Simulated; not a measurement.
# Ca4As2O: the band gap up the ladder of functionals

The task here is to estimate one member of a computed series from the others.

The runs shown are made with an electronic-structure code. PAW datasets, plane waves. Spin-unpolarised throughout; all numbers are computed.

### The system as given

The cell was relaxed beforehand with r2SCAN.

Space group I4/mmm (No. 139), tetragonal; conventional cell a = 4.534 Å, c = 15.391 Å, 22.60 Å³ an atom. Around Ca lie 1 O at 2.64 Å and 5 As at 2.95–3.25 Å; around Ca lie 2 O at 2.27 Å and 4 As at 3.10 Å; around As lie 9 Ca at 2.95–3.25 Å; around O lie 6 Ca at 2.27–2.64 Å.

As a file:

```cif
data_structure
_symmetry_space_group_name_H-M 'I4/mmm'
_symmetry_Int_Tables_number 139
_cell_length_a 4.5340
_cell_length_b 4.5340
_cell_length_c 15.3912
_cell_angle_alpha 90.000
_cell_angle_beta 90.000
_cell_angle_gamma 90.000
_cell_volume 316.41
loop_
_atom_site_label
_atom_site_type_symbol
_atom_site_symmetry_multiplicity
_atom_site_Wyckoff_symbol
_atom_site_fract_x
_atom_site_fract_y
_atom_site_fract_z
_atom_site_occupancy
Ca1 Ca 4 e 0.50000 0.50000 0.17126 1
Ca2 Ca 4 c 0.50000 0.00000 0.00000 1
As1 As 4 e 0.50000 0.50000 0.36297 1
O1 O 2 b 0.50000 0.50000 0.00000 1
```

The first run:

Input file input.yaml:

```yaml
crystal:
  lattice:
    - [-2.2670210088, 2.2670210088, 7.6956043549]
    - [2.2670210088, -2.2670210088, 7.6956043549]
    - [2.2670210088, 2.2670210088, -7.6956043549]
  atoms:
    - { symbol: Ca, position: [0.6712632636, 0.6712632636, 0.0] }
    - { symbol: Ca, position: [0.3287367364, 0.3287367364, 0.0] }
    - { symbol: Ca, position: [0.0, 0.5, 0.5] }
    - { symbol: Ca, position: [0.5, 0.0, 0.5] }
    - { symbol: As, position: [0.8629732268, 0.8629732268, 0.0] }
    - { symbol: As, position: [0.1370267732, 0.1370267732, 0.0] }
    - { symbol: O, position: [0.5, 0.5, 0.0] }
kpoints:
  mp_grid: { grid: [8, 8, 8] }
  band_path:
    path:
      - [[0.0, 0.0, 0.0], [4.985093397077e-18, -4.985093397077e-18, 0.5], [0.25, 0.25, 0.25], [5.916553210125e-18, 0.5, -5.916553210125e-18], [0.0, 0.0, 0.0], [0.5, 0.5, -0.5], [0.2716952987492, 0.7283047012508, -0.2716952987492]]
      - [[-0.2716952987492, 0.2716952987492, 0.2716952987492], [0.0, 0.0, 0.0]]
      - [[4.985093397077e-18, -4.985093397077e-18, 0.5], [-0.04339059749845, 0.04339059749845, 0.5]]
      - [[0.5, 0.5, -0.04339059749845], [0.5, 0.5, -0.5]]
    npoints: 10
hamiltonian:
  xc: pbe
scf:
  occupations: { method: fermi_dirac, width: 0.02 }
  n_extra_bands: 5
output:
  forces: true
  stress: true
  eigenvalues: true
```

Command:

```sh
$ dft run input.yaml --threads 4 --pin off --max-ram 5529MiB --backend cpu --events-out ev --progress --plain --runs-dir out
```

Steps of the session up to this table: Band structure with PBE; r2SCAN at the same geometry; Single point with HSE06; Single point with PBE+SOC; Single point with PBE0.

One table of the session follows, with a row left open; its other results are not shown here.

| level | gap (eV) |
| --- | --- |
| PBE | 1.19 |
| r2SCAN | ? |
| HSE06 | 1.95 |
| PBE+SOC | 1.12 |
| PBE0 | 2.60 |

Q: Estimate the row for r2SCAN from the others.

As computed: gap (eV): 1.58. In the column «gap (eV)» it lies between PBE (1.19) and HSE06 (1.95).

Meshes: PBE 8×8×8, r2SCAN 8×8×8, HSE06 4×4×4, PBE+SOC 8×8×8, PBE0 4×4×4

The gap runs from 1.12 eV (PBE+SOC) to 2.60 eV (PBE0). PBE reaches 61 % of the HSE06 value, and r2SCAN 81 %. PBE0 lies 0.65 eV above HSE06, which differs from it by screening the long-range exchange.

Limits of these values: Warnings in the runs' records: stress exchange threshold loose, stress scf threshold loose.

Timing: 5 timed runs behind this (inputs of 7 atoms) took 11 s to 2.7 min of wall time each (median 78 s), on 4 threads of Arm Neoverse V1. For example: PBE band structure, 11 s; r2SCAN single point, 20 s; HSE06 single point, 2.3 min; PBE0 single point, 2.7 min. This isn't a like-for-like benchmark. The hosts were shared with other jobs. The program was a development build.
